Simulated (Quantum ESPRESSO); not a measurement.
# CaZn (Fm-3m) in Quantum ESPRESSO: equation of state

How stiff is CaZn in PBE, and what volume does it want? The cell is scaled to several volumes.

All numbers are computed with Quantum ESPRESSO 7.5; they aren't measurements. Logs are shortened: lines on timing, memory, paths and dates and some standing lists are left out, and cuts for length are marked.

### 1 Starting point

The structure is cubic, space group Fm-3m (No. 225). Conventional cell: a = 6.177 Å, b = 6.177 Å, c = 6.177 Å, α = 90.00°, β = 90.00°, γ = 90.00°. Around Zn (site symmetry m-3m) lie 6 Ca at 3.09 Å. Ca (site symmetry m-3m) has 6 Zn at 3.09 Å as nearest neighbours.

The cell comes from a database or a generator and needn't be the stable form of this composition.

### 2 Single point, PBE, 27.70 Å³/atom

pw.in reads:

```
&CONTROL
  calculation = 'scf'
  prefix = 'pwscf'
  outdir = './tmp'
  pseudo_dir = './pseudo'
  tprnfor = .true.
  tstress = .true.
  disk_io = 'nowf'
/
&SYSTEM
  ibrav = 0
  nat = 2
  ntyp = 2
  ecutwfc = 55
  ecutrho = 440
  nbnd = 22
  occupations = 'smearing'
  smearing = 'fd'
  degauss = 0.00367493
/
&ELECTRONS
  conv_thr = 4d-10
  electron_maxstep = 120
  mixing_beta = 0.5
/
ATOMIC_SPECIES
Zn    65.3800 Zn_pbe_v1.uspp.F.UPF
Ca    40.0780 Ca_pbe_v1.uspp.F.UPF
CELL_PARAMETERS angstrom
   0.0000000000    3.0256623078    3.0256623078
   3.0256623078    0.0000000000    3.0256623078
   3.0256623078    3.0256623078    0.0000000000
ATOMIC_POSITIONS crystal
Zn     0.5000000000    0.5000000000    0.5000000000
Ca     0.0000000000    0.0000000000    0.0000000000
K_POINTS automatic
8 8 8 0 0 0
```

Potentials or basis: SSSP 1.3 efficiency PBE.

Run with:

```console
OMP_NUM_THREADS=1 pw.x -in pw.in > pw.out
```

pw.out:

```text
This program is part of the open-source Quantum ESPRESSO suite
     for quantum simulation of materials; please cite
[... 9 lines left out ...]
     --------------------
     sticks:   dense  smooth     PW     G-vecs:    dense   smooth      PW
     Sum        1969    1003    301                58119    20539    3383

     Using Slab Decomposition

     bravais-lattice index     =            0
     lattice parameter (alat)  =       8.0860  a.u.
     unit-cell volume          =     373.8419 (a.u.)^3
     number of atoms/cell      =            2
     number of atomic types    =            2
     number of electrons       =        30.00
     number of Kohn-Sham states=           22
     kinetic-energy cutoff     =      55.0000  Ry
     charge density cutoff     =     440.0000  Ry
     scf convergence threshold =      4.0E-10
     mixing beta               =       0.5000
     number of iterations used =            8  plain     mixing
     Exchange-correlation= SLA  PW   PBE  PBE
                           (   1   4   3   4   0   0   0)

     celldm(1)=   8.086011  celldm(2)=   0.000000  celldm(3)=   0.000000
     celldm(4)=   0.000000  celldm(5)=   0.000000  celldm(6)=   0.000000

     crystal axes: (cart. coord. in units of alat)
               a(1) = (   0.000000   0.707107   0.707107 )
               a(2) = (   0.707107   0.000000   0.707107 )
               a(3) = (   0.707107   0.707107   0.000000 )

     reciprocal axes: (cart. coord. in units 2 pi/alat)
               b(1) = ( -0.707107  0.707107  0.707107 )
               b(2) = (  0.707107 -0.707107  0.707107 )
               b(3) = (  0.707107  0.707107 -0.707107 )

     PseudoPot. # 1 for Zn read from file:
     Zn_pbe_v1.uspp.F.UPF
     Pseudo is Ultrasoft, Zval = 20.0
     Generated by new atomic code, or converted to UPF format
     Using radial grid of  943 points,  6 beta functions with:
                l(1) =   0
                l(2) =   0
                l(3) =   1
                l(4) =   1
                l(5) =   2
                l(6) =   2
     Q(r) pseudized with  8 coefficients,  rinner =    1.100   1.100   1.100
                                                       1.100   1.100

     PseudoPot. # 2 for Ca read from file:
     Ca_pbe_v1.uspp.F.UPF
     Pseudo is Ultrasoft + core correction, Zval = 10.0
     Generated by new atomic code, or converted to UPF format
     Using radial grid of  845 points,  6 beta functions with:
                l(1) =   0
                l(2) =   0
                l(3) =   1
                l(4) =   1
                l(5) =   2
                l(6) =   2
     Q(r) pseudized with  8 coefficients,  rinner =    1.500   1.500   1.500
                                                       1.500   1.500

     atomic species   valence    mass     pseudopotential
     Zn               20.00    65.38000     Zn( 1.00)
     Ca               10.00    40.07800     Ca( 1.00)

     48 Sym. Ops., with inversion, found

   Cartesian axes

     site n.     atom                  positions (alat units)
         1        Zn     tau(   1) = (   0.7071068   0.7071068   0.7071068  )
         2        Ca     tau(   2) = (   0.0000000   0.0000000   0.0000000  )

     number of k points=    29  Fermi-Dirac smearing, width (Ry)=  0.0037
                       cart. coord. in units 2pi/alat
        k(    1) = (   0.0000000   0.0000000   0.0000000), wk =   0.0039062
        k(    2) = (   0.0883883   0.0883883  -0.0883883), wk =   0.0312500
        k(    3) = (   0.1767767   0.1767767  -0.1767767), wk =   0.0312500
        k(    4) = (   0.2651650   0.2651650  -0.2651650), wk =   0.0312500
        k(    5) = (  -0.3535534  -0.3535534   0.3535534), wk =   0.0156250
        k(    6) = (   0.1767767   0.0000000   0.0000000), wk =   0.0234375
[... 21 lines left out ...]
        k(   28) = (  -0.7071068   0.1767767  -0.0000000), wk =   0.0468750
        k(   29) = (  -0.7071068   0.3535534   0.0000000), wk =   0.0234375

     Dense  grid:    58119 G-vectors     FFT dimensions: (  54,  54,  54)

     Smooth grid:    20539 G-vectors     FFT dimensions: (  40,  40,  40)

     Check: negative core charge=   -0.000001

     Initial potential from superposition of free atoms

     starting charge      29.9944, renormalised to      30.0000
     Starting wfcs are   23 randomized atomic wfcs

     Self-consistent Calculation

     iteration #  1     ecut=    55.00 Ry     beta= 0.50
     Davidson diagonalization with overlap
     ethr =  1.00E-02,  avg # of iterations =  2.8

     Threshold (ethr) on eigenvalues was too large:
     Diagonalizing with lowered threshold

     Davidson diagonalization with overlap
     ethr =  1.66E-04,  avg # of iterations =  3.4

     total energy              =    -536.46650373 Ry
     estimated scf accuracy    <       0.04889407 Ry

     iteration #  2     ecut=    55.00 Ry     beta= 0.50
     Davidson diagonalization with overlap
     ethr =  1.63E-04,  avg # of iterations =  2.3

     total energy              =    -536.48332007 Ry
     estimated scf accuracy    <       0.02966808 Ry

     iteration #  3     ecut=    55.00 Ry     beta= 0.50
     Davidson diagonalization with overlap
     ethr =  9.89E-05,  avg # of iterations =  2.0

     total energy              =    -536.48798270 Ry
     estimated scf accuracy    <       0.00042706 Ry
[... 33 lines left out ...]
     total energy              =    -536.48813458 Ry
     estimated scf accuracy    <       0.00000008 Ry

     iteration #  9     ecut=    55.00 Ry     beta= 0.50
     Davidson diagonalization with overlap
     ethr =  4.44E-11,  avg # of iterations =  3.0

     total energy              =    -536.48813459 Ry
     estimated scf accuracy    <          1.1E-09 Ry

     iteration # 10     ecut=    55.00 Ry     beta= 0.50
     Davidson diagonalization with overlap
     ethr =  3.79E-12,  avg # of iterations =  2.0

     End of self-consistent calculation

          k = 0.0000 0.0000 0.0000 (  2637 PWs)   bands (ev):

  -119.1422 -73.2911 -73.2911 -73.2911 -34.2057 -15.1945 -15.1945 -15.1945
    -0.0796  -0.0796  -0.0380  -0.0380  -0.0380   1.0480   9.7638   9.7638
     9.7638  10.5470  10.5470  11.9540  11.9540  11.9540

          k = 0.0884 0.0884-0.0884 (  2613 PWs)   bands (ev):

  -119.1422 -73.2911 -73.2911 -73.2911 -34.2050 -15.2042 -15.1959 -15.1959
    -0.0728  -0.0728  -0.0372  -0.0312  -0.0312   1.2512   9.1181   9.6258
     9.6258  10.2124  10.2124  11.5032  12.7115  12.7115

          k = 0.1768 0.1768-0.1768 (  2578 PWs)   bands (ev):

  -119.1422 -73.2911 -73.2911 -73.2911 -34.2035 -15.2276 -15.1994 -15.1994
    -0.0578  -0.0578  -0.0362  -0.0130  -0.0130   1.8427   7.6063   8.9678
     8.9678  10.4459  10.4459  11.1862  13.8718  13.8718

          k = 0.2652 0.2652-0.2652 (  2572 PWs)   bands (ev):

  -119.1422 -73.2911 -73.2911 -73.2911 -34.2019 -15.2508 -15.2029 -15.2029
    -0.0447  -0.0447  -0.0358   0.0078   0.0078   2.7447   5.9996   8.4563
     8.4563  10.8972  10.8972  11.2644  13.3530  14.6881

          k =-0.3536-0.3536 0.3536 (  2536 PWs)   bands (ev):

  -119.1422 -73.2911 -73.2911 -73.2910 -34.2013 -15.2603 -15.2044 -15.2044
    -0.0397  -0.0397  -0.0357   0.0170   0.0170   3.4738   5.0229   8.2762
     8.2762  11.1418  11.1418  11.4608  12.7355  14.7908

          k = 0.1768 0.0000 0.0000 (  2597 PWs)   bands (ev):

  -119.1422 -73.2911 -73.2911 -73.2911 -34.2048 -15.2043 -15.1979 -15.1979
    -0.0751  -0.0688  -0.0447  -0.0255  -0.0255   1.3169   9.2510   9.4609
     9.5487   9.5487  10.6243  12.2119  12.2119  12.4675

          k = 0.2652 0.0884-0.0884 (  2588 PWs)   bands (ev):

  -119.1422 -73.2911 -73.2911 -73.2911 -34.2036 -15.2213 -15.2018 -15.2010
    -0.0657  -0.0587  -0.0458  -0.0134  -0.0095   1.7705   8.0531   8.7624
     9.1989   9.8897  10.6919  11.6871  12.7436  13.5777

          k = 0.3536 0.1768-0.1768 (  2559 PWs)   bands (ev):

  -119.1422 -73.2911 -73.2911 -73.2911 -34.2020 -15.2430 -15.2056 -15.2053
    -0.0512  -0.0503  -0.0371  -0.0018   0.0088   2.5521   6.5805   8.2179
     8.6905  10.3535  11.0145  11.4505  13.3040  13.6597

          k =-0.2652-0.4419 0.4419 (  2564 PWs)   bands (ev):

  -119.1422 -73.2911 -73.2911 -73.2911 -34.2011 -15.2559 -15.2097 -15.2064
    -0.0467  -0.0393  -0.0313   0.0075   0.0179   3.4113   5.3648   7.9574
     8.3796  10.8628  11.1806  11.3985  13.1262  13.8041

          k =-0.1768-0.3536 0.3536 (  2569 PWs)   bands (ev):

  -119.1422 -73.2911 -73.2911 -73.2911 -34.2013 -15.2529 -15.2107 -15.2044
    -0.0508  -0.0358  -0.0307   0.0077   0.0109   3.1704   5.6801   7.9834
     8.3837  10.8721  11.1613  11.3546  13.2013  13.6351

          k =-0.0884-0.2652 0.2652 (  2585 PWs)   bands (ev):

  -119.1422 -73.2911 -73.2911 -73.2911 -34.2026 -15.2360 -15.2077 -15.2005
    -0.0606  -0.0428  -0.0337  -0.0081  -0.0021   2.2703   7.0864   8.2592
     8.7128  10.3756  10.9432  11.5212  12.9086  14.3436

          k = 0.0000-0.1768 0.1768 (  2605 PWs)   bands (ev):

  -119.1422 -73.2911 -73.2911 -73.2911 -34.2041 -15.2158 -15.2016 -15.1970
    -0.0697  -0.0587  -0.0375  -0.0249  -0.0168   1.5819   8.5670   8.7351
     9.2961  10.0001  10.5894  11.8194  12.3145  13.9496

          k = 0.3536 0.0000 0.0000 (  2557 PWs)   bands (ev):

  -119.1422 -73.2911 -73.2911 -73.2910 -34.2028 -15.2261 -15.2062 -15.2062
    -0.0642  -0.0627  -0.0611   0.0024   0.0024   2.0578   7.6237   8.8852
     9.2949   9.2949  10.8221  12.2722  12.2722  12.9956

          k = 0.4419 0.0884-0.0884 (  2577 PWs)   bands (ev):

  -119.1422 -73.2911 -73.2911 -73.2911 -34.2016 -15.2392 -15.2118 -15.2100
    -0.0651  -0.0601  -0.0545   0.0120   0.0165   2.6486   6.8799   8.1209
     9.0382   9.6939  11.0757  11.7436  12.2798  13.4090

          k =-0.1768-0.5303 0.5303 (  2563 PWs)   bands (ev):

  -119.1422 -73.2911 -73.2911 -73.2911 -34.2006 -15.2476 -15.2200 -15.2111
    -0.0644  -0.0445  -0.0412   0.0096   0.0233   3.3687   6.0965   7.4410
     8.6740  10.1660  11.2776  11.4429  12.6180  12.8860

          k =-0.0884-0.4419 0.4419 (  2576 PWs)   bands (ev):

  -119.1422 -73.2911 -73.2911 -73.2911 -34.2006 -15.2465 -15.2259 -15.2088
    -0.0635  -0.0309  -0.0236  -0.0025   0.0176   3.5924   5.8686   7.1471
     8.4779  10.6970  10.9991  11.5592  12.4267  13.5195

          k = 0.0000-0.3536 0.3536 (  2570 PWs)   bands (ev):

  -119.1422 -73.2911 -73.2911 -73.2911 -34.2013 -15.2418 -15.2208 -15.2044
    -0.0627  -0.0304  -0.0221  -0.0047   0.0034   2.9643   6.5413   7.3510
     8.5097  10.6027  11.2407  11.7075  12.1961  14.1495

          k = 0.5303-0.0000 0.0000 (  2570 PWs)   bands (ev):

  -119.1422 -73.2911 -73.2911 -73.2911 -34.2008 -15.2454 -15.2144 -15.2144
    -0.0783  -0.0778  -0.0533   0.0269   0.0269   2.9878   6.5412   8.4369
     9.2785   9.2785  11.0383  11.8025  11.8025  12.5710

          k =-0.0884-0.6187 0.6187 (  2568 PWs)   bands (ev):

  -119.1422 -73.2911 -73.2911 -73.2911 -34.2002 -15.2489 -15.2208 -15.2158
    -0.0826  -0.0730  -0.0462   0.0279   0.0319   3.4237   6.2919   7.7603
     9.0880   9.5401  11.3479  11.5049  11.6830  12.2285

          k = 0.0000-0.5303 0.5303 (  2586 PWs)   bands (ev):

  -119.1422 -73.2911 -73.2911 -73.2911 -34.2001 -15.2427 -15.2322 -15.2135
    -0.0764  -0.0491  -0.0363   0.0143   0.0273   3.6937   6.4564   6.7100
     8.7324   9.9565  11.2355  11.7015  12.0710  12.4256

          k =-0.7071 0.0000 0.0000 (  2586 PWs)   bands (ev):

  -119.1422 -73.2911 -73.2911 -73.2911 -34.2000 -15.2526 -15.2178 -15.2178
    -0.0907  -0.0848  -0.0488   0.0360   0.0360   3.4728   6.1535   8.2752
     9.3460   9.3460  11.1342  11.4972  11.4972  11.7076

          k = 0.3536 0.1768 0.0000 (  2578 PWs)   bands (ev):

  -119.1422 -73.2911 -73.2911 -73.2911 -34.2024 -15.2333 -15.2104 -15.2035
    -0.0630  -0.0479  -0.0470   0.0008   0.0011   2.3078   7.3128   8.0867
     8.8436  10.0605  11.0125  11.8906  12.2842  13.8952

          k =-0.2652-0.4419 0.6187 (  2575 PWs)   bands (ev):

  -119.1422 -73.2911 -73.2911 -73.2911 -34.2011 -15.2454 -15.2175 -15.2075
    -0.0601  -0.0399  -0.0331   0.0010   0.0153   3.0795   6.2831   7.6035
     8.4824  10.4965  11.2616  11.4662  12.4852  13.4426

          k =-0.1768-0.3536 0.5303 (  2580 PWs)   bands (ev):

  -119.1422 -73.2911 -73.2911 -73.2911 -34.2006 -15.2505 -15.2199 -15.2096
    -0.0584  -0.0358  -0.0233  -0.0040   0.0217   3.6040   5.6269   7.4697
     8.3492  10.8398  11.0459  11.3719  12.9131  13.0200

          k =-0.1768-0.5303 0.7071 (  2574 PWs)   bands (ev):

  -119.1422 -73.2911 -73.2911 -73.2911 -34.2007 -15.2446 -15.2193 -15.2137
    -0.0714  -0.0602  -0.0447   0.0152   0.0264   3.1907   6.4848   7.6909
     8.5753  10.0971  11.3344  11.5069  11.8152  12.9076

          k =-0.0884-0.4419 0.6187 (  2572 PWs)   bands (ev):

  -119.1422 -73.2911 -73.2911 -73.2911 -34.2002 -15.2431 -15.2286 -15.2155
    -0.0737  -0.0418  -0.0340   0.0013   0.0310   3.6605   6.3122   7.0422
     8.2297  10.4809  11.2335  11.4436  11.9943  12.5756

          k = 0.0000-0.3536 0.5303 (  2574 PWs)   bands (ev):

  -119.1422 -73.2911 -73.2911 -73.2911 -34.2004 -15.2409 -15.2310 -15.2123
    -0.0692  -0.0317  -0.0199  -0.0146   0.0254   3.6049   6.2858   6.9178
     8.2673  10.8342  10.8800  11.8077  11.8240  12.9826

          k =-0.7071 0.1768-0.0000 (  2568 PWs)   bands (ev):

  -119.1422 -73.2911 -73.2911 -73.2911 -34.2000 -15.2475 -15.2229 -15.2190
    -0.0833  -0.0658  -0.0411   0.0197   0.0360   3.6115   6.3070   7.5604
     8.3406  10.1822  11.3592  11.4456  11.4977  12.2428

          k =-0.7071 0.3536 0.0000 (  2580 PWs)   bands (ev):

  -119.1422 -73.2911 -73.2911 -73.2911 -34.2000 -15.2353 -15.2353 -15.2201
    -0.0783  -0.0312  -0.0217  -0.0217   0.0360   3.7755   6.7784   6.7784
     7.6526  11.0907  11.0907  11.3993  11.4983  12.4554

     the Fermi energy is     7.1381 ev

!    total energy              =    -536.48813459 Ry
     estimated scf accuracy    <          7.3E-11 Ry
     smearing contrib. (-TS)   =      -0.00080423 Ry
     internal energy E=F+TS    =    -536.48733036 Ry

     The total energy is F=E-TS. E is the sum of the following terms:
     one-electron contribution =    -496.32464920 Ry
     hartree contribution      =     252.38560889 Ry
     xc contribution           =     -53.96135619 Ry
     ewald contribution        =    -238.58693386 Ry

     convergence has been achieved in  10 iterations

     Forces acting on atoms (cartesian axes, Ry/au):

     atom    1 type  1   force =     0.00000000    0.00000000   -0.00000000
     atom    2 type  2   force =    -0.00000000   -0.00000000    0.00000000

     Total force =     0.000000     Total SCF correction =     0.000000

     Computing stress (Cartesian axis) and pressure

          total   stress  (Ry/bohr**3)                   (kbar)     P=       15.50
   0.00010533   0.00000000   0.00000000           15.50        0.00        0.00
   0.00000000   0.00010533   0.00000000            0.00       15.50        0.00
   0.00000000  -0.00000000   0.00010533            0.00       -0.00       15.50

=------------------------------------------------------------------------------=
   JOB DONE.
=------------------------------------------------------------------------------=
```

It took 30 s on 1 thread of AMD EPYC 7R13 (Zen 3), shared host; peak memory 0.26 GiB.

Results:

* Free energy: -7299.2929 eV
* Pressure: 1.5 GPa
* Band gap on the k mesh: none (metal or under the smearing width)

### 3 Single point, PBE, 28.29 Å³/atom

Changes to pw.in since step 2:

```diff
@@ -29,5 +29,5 @@
 CELL_PARAMETERS angstrom
-   0.0000000000    3.0256623078    3.0256623078
-   3.0256623078    0.0000000000    3.0256623078
-   3.0256623078    3.0256623078    0.0000000000
+   0.0000000000    3.0469704909    3.0469704909
+   3.0469704909    0.0000000000    3.0469704909
+   3.0469704909    3.0469704909    0.0000000000
 ATOMIC_POSITIONS crystal
```

Potentials or basis: SSSP 1.3 efficiency PBE.

Run with:

```console
OMP_NUM_THREADS=1 pw.x -in pw.in > pw.out
```

It took 31 s on 1 thread of AMD EPYC 7R13 (Zen 3), shared host; peak memory 0.27 GiB.

Results (log left out):

| Property | Result |
| --- | --- |
| Free energy | -7299.3022 eV |
| Pressure | 0.9 GPa |
| Band gap on the k mesh | none (metal or under the smearing width) |

### 4 Single point, PBE, 28.88 Å³/atom

Changes to pw.in since step 3:

```diff
@@ -29,5 +29,5 @@
 CELL_PARAMETERS angstrom
-   0.0000000000    3.0469704909    3.0469704909
-   3.0469704909    0.0000000000    3.0469704909
-   3.0469704909    3.0469704909    0.0000000000
+   0.0000000000    3.0679847445    3.0679847445
+   3.0679847445    0.0000000000    3.0679847445
+   3.0679847445    3.0679847445    0.0000000000
 ATOMIC_POSITIONS crystal
```

Run with:

```console
OMP_NUM_THREADS=1 pw.x -in pw.in > pw.out
```

Run time: 32 s. Hardware: 1 thread of AMD EPYC 7R13 (Zen 3), shared host; peak memory 0.28 GiB.

Results (log left out):

- Free energy: -7299.3067 eV
- Pressure: 0.3 GPa
- Band gap on the k mesh: none (metal or under the smearing width)

[end of part 1 of 2]
